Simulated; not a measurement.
**Clamped-ion strain scan in TlCl**

All numbers below come from an electronic-structure code, DFT LDA, scalar-relativistic, plane waves, PAW. The runs took a 420 eV cutoff, a Γ-centred 8×8×8 mesh and Gaussian smearing (0.05 eV). Spin–orbit coupling is left out, which can shift energies with elements as heavy as these. No spin polarisation. Energies are free energies at this smearing, counted from the undisturbed cell; pressure is positive in compression.

The undisturbed cell (as given, not relaxed at this level; it stands at -3.2 GPa):

```yaml
crystal:
  lattice:
    - [3.83400, 0.00000, 0.00000]
    - [0.00000, 3.83400, 0.00000]
    - [0.00000, 0.00000, 3.83400]
  atoms:
    - { symbol: Tl, position: [0.00000, 0.00000, 0.00000] }
    - { symbol: Cl, position: [0.50000, 0.50000, 0.50000] }
```

The cell is strained by ε times the Voigt pattern (0, 0, 0, 0, 1, 0) (xx, yy, zz, yz, xz, xy; engineering shear) with fractional coordinates fixed.

```
      ε  ΔE (meV/atom)
-0.1000            3.5
-0.0500            0.8
 0.0000            0.0
 0.0125            0.1
 0.0250            0.2
 0.0375            0.5
 0.0625            1.3
 0.0750            1.9
 0.0875            2.6
```

(1) Predict the stress summed along the pattern (GPa, tension positive) at each point.

## Answers

(1)
```tsv
ε	stress summed along the pattern (GPa, tension positive)
-0.1000	-0.57
-0.0500	-0.27
0.0000	0.00
0.0125	0.07
0.0250	0.13
0.0375	0.20
0.0625	0.34
0.0750	0.41
0.0875	0.49
```

Timing: 9 of the runs behind this (LDA single point; inputs of 2 atoms) needed 1.3 to 3.2 s of wall time each (median 3.1 s), on one thread (processor not recorded). Launch command: `dft run input.yaml --threads 1 --pin off --max-ram 1228MiB --backend cpu --events-out ev --progress --plain --runs-dir out`. The program was a development build.
